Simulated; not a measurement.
The system is EuCd2P2.

```
Eu Cd P
1.0
     4.33973    0.00000    0.00000
    -2.16986    3.75832    0.00000
     0.00000    0.00000    7.13262
Eu Cd P
1 2 2
Direct
  0.00000 0.00000 0.00000
  0.33333 0.66667 0.63841
  0.66667 0.33333 0.36159
  0.33333 0.66667 0.24703
  0.66667 0.33333 0.75297
```

The cell is a database's computed one.

Program: an electronic-structure code. Alike in all runs: potentials or basis built-in PAW; cell as given; cutoff (eV) 420. Hardware: 2 threads of AMD EPYC 9R14 (Zen 4), with other jobs on the host.

Problem. Order these runs on this cell by their wall time, lowest first.
A. task single point; level PBE; spin collinear, ferromagnetic start; k mesh 7 × 7 × 4; smearing gaussian 0.012 eV
B. task band structure; level LDA; spin non-collinear, ferromagnetic start, SOC; k mesh 5 × 5 × 3; smearing fermi-dirac 0.05 eV; points for each segment of the path 14
C. task band structure; level LDA; spin collinear, ferromagnetic start; k mesh 7 × 7 × 4; smearing fermi-dirac 0.05 eV; points for each segment of the path 14

Solution. A (7.7 s), C (21 s), B (120 s).

Caveats: a cell with one magnetic atom can't hold antiferromagnetic order, which such compounds often take.
